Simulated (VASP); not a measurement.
# Ti4S3 in VASP: work function with PBE

Aim: the work function of Ti4S3 with PBE.

All numbers are computed with VASP 6.6.1; they aren't measurements. Logs are shortened: lines on timing, memory, paths and dates and some standing lists are left out, and cuts for length are marked.

## 1. The cell of the first run

The cell holds a slab with vacuum, 7 atoms: a = 3.267 Å, b = 3.267 Å, c = 24.651 Å, α = 90.00°, β = 90.00°, γ = 120.00°.

## 2. Work function, PBE (the (0 0 1) slab of TiS, cut from the database cell, not relaxed)

INCAR reads:

```
SYSTEM = Ti4S3
ALGO = Normal
DIPOL = 0.5 0.5 0.500
EDIFF = 1E-6
ENCUT = 520
GGA = PE
IDIPOL = 3
ISIF = 2
ISMEAR = 0
LASPH = .TRUE.
LCHARG = .TRUE.
LDIPOL = .TRUE.
LELF = .TRUE.
LREAL = .FALSE.
LVACPOTAV = .TRUE.
LVHAR = .TRUE.
LWAVE = .FALSE.
NELM = 60
PREC = Accurate
SIGMA = 0.05
```

KPOINTS reads:

```
k-points
0
G
  9 9 1
  0 0 0
```

POSCAR reads:

```
Ti4S3
1.0
    3.2671707815      0.0000000000      0.0000000000
   -1.6335853907      2.8294528953      0.0000000000
    0.0000000000      0.0000000000     24.6511863300
Ti S
4 3
Direct
    0.6666666700      0.3333333400      0.3042449925
    0.6666666700      0.3333333400      0.4347483308
    0.6666666700      0.3333333400      0.5652516692
    0.6666666700      0.3333333400      0.6957550075
    0.0000000000      0.0000000000      0.3694966617
    0.0000000000      0.0000000000      0.5000000000
    0.0000000000      0.0000000000      0.6305033383
```

Potentials or basis: VASP PAW PBE potentials, release 64 (Ti_sv, S).

Run with:

```console
> cat potpaw_PBE.64/Ti_sv/POTCAR potpaw_PBE.64/S/POTCAR > POTCAR
> mpirun -np 1 vasp_std > vasp.out
```

OUTCAR:

```text
SYSTEM = Ti4S3
   EDIFF = 1E-6
   ENCUT = 520
   GGA = PE
   ISIF = 2
   ISMEAR = 0
   LASPH = .TRUE.
   LREAL = .FALSE.
   NELM = 60
   PREC = Accurate

 ion  position               nearest neighbor table
   1  0.667  0.333  0.304-   5 2.48   5 2.48   5 2.48
   2  0.667  0.333  0.435-   5 2.48   6 2.48   5 2.48   5 2.48   6 2.48   6 2.48
   3  0.667  0.333  0.565-   7 2.48   6 2.48   7 2.48   7 2.48   6 2.48   6 2.48
   4  0.667  0.333  0.696-   7 2.48   7 2.48   7 2.48
   5  0.000  0.000  0.369-   2 2.48   1 2.48   2 2.48   2 2.48   1 2.48   1 2.48
   6  0.000  0.000  0.500-   2 2.48   3 2.48   2 2.48   3 2.48   2 2.48   3 2.48
   7  0.000  0.000  0.631-   3 2.48   4 2.48   3 2.48   3 2.48   4 2.48   4 2.48

  LATTYP: Found a hexagonal cell.
 ALAT       =     3.2671707815
 C/A-ratio  =     7.5451171606

  Lattice vectors:

 A1 = (   3.2671707815,   0.0000000000,   0.0000000000)
 A2 = (  -1.6335853907,   2.8294528953,   0.0000000000)
 A3 = (   0.0000000000,   0.0000000000,  24.6511863300)

Analysis of symmetry for initial positions (statically):
=====================================================================
 Subroutine PRICEL returns:
 Original cell was already a primitive cell.

 Routine SETGRP: Setting up the symmetry group for a
 hexagonal supercell.

 Subroutine GETGRP returns: Found 12 space group operations
 (whereof 12 operations were pure point group operations)
 out of a pool of 24 trial point group operations.

The static configuration has the point symmetry D_3h.

Analysis of symmetry for dynamics (positions and initial velocities):
=====================================================================
 Subroutine PRICEL returns:
 Original cell was already a primitive cell.

 Routine SETGRP: Setting up the symmetry group for a
 hexagonal supercell.

 Subroutine GETGRP returns: Found 12 space group operations
 (whereof 12 operations were pure point group operations)
 out of a pool of 24 trial point group operations.

The dynamic configuration has the point symmetry D_3h.

 Subroutine INISYM returns: Found 12 space group operations
 (whereof 12 operations are pure point group operations),
 and found     1 'primitive' translations

----------------------------------------------------------------------------------------

                                     Primitive cell

  volume of cell :     227.8831

  direct lattice vectors                    reciprocal lattice vectors
     3.267170781  0.000000000  0.000000000     0.306075215  0.176712608  0.000000000
    -1.633585391  2.829452895  0.000000000     0.000000000  0.353425216  0.000000000
     0.000000000  0.000000000 24.651186330     0.000000000  0.000000000  0.040565999

  length of vectors
     3.267170781  3.267170781 24.651186330     0.353425216  0.353425216  0.040565999

  position of ions in fractional coordinates (direct lattice)
     0.666666670  0.333333340  0.304244993
     0.666666670  0.333333340  0.434748331
     0.666666670  0.333333340  0.565251669
     0.666666670  0.333333340  0.695755007
     0.000000000  0.000000000  0.369496662
     0.000000000  0.000000000  0.500000000
     0.000000000  0.000000000  0.630503338

  ion indices of the primitive-cell ions
   primitive index   ion index
                 1           1
                 2           2
                 3           3
                 4           4
                 5           5
                 6           6
                 7           7

----------------------------------------------------------------------------------------

 KPOINTS: k-points

Automatic generation of k-mesh.
 Grid dimensions read from file:
 generate k-points for:    9    9    1

 Generating k-lattice:

  Cartesian coordinates                     Fractional coordinates (reciprocal lattice)
     0.034008357  0.019634734  0.000000000     0.111111111  0.000000000  0.000000000
     0.000000000  0.039269468  0.000000000     0.000000000  0.111111111  0.000000000
     0.000000000  0.000000000  0.040565999     0.000000000  0.000000000  1.000000000

  Length of vectors
     0.039269468  0.039269468  0.040565999

  Shift w.r.t. Gamma in fractional coordinates (k-lattice)
     0.000000000  0.000000000  0.000000000

 Subroutine IBZKPT returns following result:
 ===========================================

 Found     12 irreducible k-points:

 Following reciprocal coordinates:
            Coordinates               Weight
  0.000000  0.000000  0.000000      1.000000
  0.111111  0.000000  0.000000      6.000000
  0.222222  0.000000  0.000000      6.000000
  0.333333 -0.000000  0.000000      6.000000
  0.444444  0.000000  0.000000      6.000000
  0.111111  0.111111  0.000000      6.000000
  0.222222  0.111111  0.000000     12.000000
  0.333333  0.111111  0.000000     12.000000
  0.444444  0.111111  0.000000      6.000000
  0.222222  0.222222  0.000000      6.000000
  0.333333  0.222222  0.000000     12.000000
  0.333333  0.333333  0.000000      2.000000
   k-points           NKPTS =     12   k-points in BZ     NKDIM =     12   number of bands    NBANDS=     39
   number of dos      NEDOS =    301   number of ions     NIONS =      7
   total plane-waves  NPLWV = 110592
   dimension x,y,z NGX =    24 NGY =   24 NGZ =  192
   dimension x,y,z NGXF=    48 NGYF=   48 NGZF=  384
   ions per type =               4   3
   NGX,Y,Z   is equivalent  to a cutoff of  12.21, 12.21, 12.95 a.u.
   NGXF,Y,Z  is equivalent  to a cutoff of  24.42, 24.42, 25.90 a.u.
 SYSTEM =  Ti4S3
   PREC   = accura    normal or accurate (medium, high low for compatibility)
   ISTART =      0    job   : 0-new  1-cont  2-samecut
   ICHARG =      2    charge: 1-file 2-atom 10-const
   ISPIN  =      1    spin polarized calculation?
   LNONCOLLINEAR =      F non collinear calculations
   LSORBIT =      F    spin-orbit coupling
   LASPH  =      T    aspherical Exc in radial PAW
   ENCUT  =  520.0 eV  38.22 Ry    6.18 a.u.   6.07  6.07 45.83*2*pi/ulx,y,z
   NELM   =     60;   NELMIN=  2; NELMDL= -5     # of ELM steps
   EDIFF  = 0.1E-05   stopping-criterion for ELM
   LREAL  =      F    real-space projection
   EDIFFG = 0.1E-04   stopping-criterion for IOM
   NSW    =      0    number of steps for IOM
   IBRION =     -1    ionic relax: 0-MD 1-quasi-New 2-CG
   NFREE  =      0    steps in history (QN), initial steepest desc. (CG)
   ISIF   =      2    stress and relaxation
   ISYM   =      2    0-nonsym 1-usesym 2-fastsym
   POTIM  = 0.5000    time-step for ionic-motion
   TEBEG  =    0.0;   TEEND  =   0.0 temperature during run
   PSTRESS=    0.0 pullay stress
   NELECT =      66.0000    total number of electrons
   NUPDOWN=      -1.0000    fix difference up-down
   EMIN   =  10.00;   EMAX   =-10.00  energy-range for DOS
   EFERMI =   0.00;   METHOD = LEGACY
   ISMEAR =     0;   SIGMA  =   0.05  broadening in eV -4-tet -1-fermi 0-gaus
   EFERMI_NEDOS =   21; number of points for ismear=-14 and -15
   IALGO  =     38    algorithm
   IMIX   =      4    mixing-type and parameters
     AMIX     =   0.40;   BMIX     =  1.00
     AMIX_MAG =   1.60;   BMIX_MAG =  1.00
  volume/ion in A,a.u.               =      32.55       219.69
  Fermi-wavevector in a.u.,A,eV,Ry     =   1.083142  2.046842 15.962311  1.173197
  Thomas-Fermi vector in A             =   2.219201
   LORBIT       =      0    0 simple, 1 ext, 2 COOP (PROOUT), +10 PAW based schemes
   GGA     = PE    functional components
   LHFCALC =     F    Hartree Fock is set to
   AEXX    =    0.0000 exact exchange contribution
   IVDW    =     0    specifies the selected vdW correction
   LEPSILON=     F    determine dielectric tensor
   LRPA    =     F    only Hartree local field effects (RPA)
 non-spin polarized calculation
 Gauss-broadening in eV      SIGMA  =   0.05
  energy-cutoff  :      520.00
  volume of cell :      227.88
 maximum number of plane-waves:      6222
   NGX = 13   NGY = 13   NGZ = 91

 number of electron      65.9999983 magnetization

 dipolmoment           0.000000      0.000000     -0.000000 electrons x Angstroem

 Free energy of the ion-electron system (eV)
  ---------------------------------------------------
  ext. energy  EPLUGINS =         0.00000000
  ---------------------------------------------------
  free energy    TOTEN  =       -49.73548936 eV

  energy without entropy =      -49.71383901  energy(sigma->0) =      -49.72466419

 E-fermi :   2.3973     XC(G=0):  -6.4064

 val. band max:        2.3515571553   @ k =   0.2222   0.2222   0.0000
 cond. band min:       2.3978733472   @ k =   0.3333   0.1111   0.0000
 fundamental gap:      0.0463161919
 Fermi energy:         2.3973340107

 k-point     1 :       0.0000    0.0000    0.0000
  band No.  band energies     occupation
      1     -54.9159      2.00000
      2     -54.9159      2.00000
      3     -54.8727      2.00000
      4     -54.8656      2.00000
      5     -31.3967      2.00000
      6     -31.3827      2.00000
[... 31 lines left out ...]
     38       2.8955      0.00000
     39       3.0172      0.00000

 k-point     2 :       0.1111    0.0000    0.0000
  band No.  band energies     occupation
      1     -54.9137      2.00000
      2     -54.9136      2.00000
      3     -54.8702      2.00000
      4     -54.8631      2.00000
      5     -31.3920      2.00000
      6     -31.3788      2.00000
[... 31 lines left out ...]
     38       2.9900      0.00000
     39       3.1113      0.00000

 k-point     3 :       0.2222    0.0000    0.0000
  band No.  band energies     occupation
      1     -54.9079      2.00000
      2     -54.9079      2.00000
      3     -54.8639      2.00000
      4     -54.8570      2.00000
      5     -31.3804      2.00000
      6     -31.3690      2.00000
[... 328 lines left out ...]
 k-point    11 :       0.3333    0.2222    0.0000
  band No.  band energies     occupation
      1     -54.8953      2.00000
      2     -54.8953      2.00000
      3     -54.8500      2.00000
      4     -54.8434      2.00000
      5     -31.3550      2.00000
      6     -31.3468      2.00000
[... 31 lines left out ...]
     38       3.8754      0.00000
     39       3.9534      0.00000

 k-point    12 :       0.3333    0.3333    0.0000
  band No.  band energies     occupation
      1     -54.8942      2.00000
      2     -54.8941      2.00000
      3     -54.8488      2.00000
      4     -54.8422      2.00000
      5     -31.3527      2.00000
      6     -31.3449      2.00000
[... 31 lines left out ...]
     38       3.7031      0.00000
     39       3.9651      0.00000

------------------------ aborting loop because EDIFF is reached ----------------------------------------

  FORCE on cell =-STRESS in cart. coord.  units (eV):
  Direction    XX          YY          ZZ          XY          YZ          ZX
  --------------------------------------------------------------------------------------
  -------------------------------------------------------------------------------------
  Total       -4.2067704     -4.2067704     -1.0450626     -0.0000000      0.0000000      0.0000000
  in kB      -29.5765331    -29.5765331     -7.3475197     -0.0000000      0.0000000      0.0000000
  external PRESSURE =     -22.1668620 kB  Pullay stress =       0.0000000 kB

 VOLUME and BASIS-vectors are now :
 -----------------------------------------------------------------------------
  energy-cutoff  :      520.00
  volume of cell :      227.88
      direct lattice vectors                 reciprocal lattice vectors
     3.267170781  0.000000000  0.000000000     0.306075215  0.176712608  0.000000000
    -1.633585391  2.829452895  0.000000000     0.000000000  0.353425216  0.000000000
     0.000000000  0.000000000 24.651186330     0.000000000  0.000000000  0.040565999

 POSITION                                       TOTAL-FORCE (eV/Angst)
 -----------------------------------------------------------------------------------
      1.63359      0.94315      7.50000        -0.000000      0.000000      0.414772
      1.63359      0.94315     10.71706         0.000000     -0.000000     -0.160319
      1.63359      0.94315     13.93412         0.000000     -0.000000      0.160319
      1.63359      0.94315     17.15119         0.000000      0.000000     -0.414772
      0.00000      0.00000      9.10853        -0.000000      0.000000     -0.387370
      0.00000      0.00000     12.32559        -0.000000      0.000000      0.000000
      0.00000      0.00000     15.54266        -0.000000      0.000000      0.387370
 -----------------------------------------------------------------------------------
    total drift:                               -0.000000     -0.000138      0.000000

  FREE ENERGIE OF THE ION-ELECTRON SYSTEM (eV)
  ---------------------------------------------------
  free  energy   TOTEN  =       -49.7354893607 eV

  energy  without entropy=      -49.7138390098  energy(sigma->0) =      -49.72466419

 vacuum level on the upper side and lower side of the slab         6.627         6.627
```

Wall time 2.6 min (1 thread of Intel Xeon Platinum 8488C (Sapphire Rapids), shared host); peak memory 0.35 GiB.

Results:

```yaml
Free_energy: -49.7355 eV
Largest_force: 0.415 eV/Å
Band_gap_on_the_k_mesh: none (metal or under the smearing width)
Work_function_of_the_upper_face: 4.23 eV
Work_function_of_the_lower_face: 4.23 eV
```

Forces in eV/Å, atoms in the order of the input:
```
Ti   0.000  0.000  0.415
Ti   0.000  0.000 -0.160
Ti   0.000  0.000  0.160
Ti   0.000  0.000 -0.415
S    0.000  0.000 -0.387
S    0.000  0.000  0.000
S    0.000  0.000  0.387
```

Levels at points of the mesh, in eV from the Fermi level:
```csv
k point,band 28,band 29,band 30,band 31,band 32,band 33,band 34,band 35,band 36,band 37
"(0.00, 0.00, 0.00)",-2.66,-2.19,-0.89,-0.45,-0.24,0.02,0.02,0.21,0.21,0.50
```
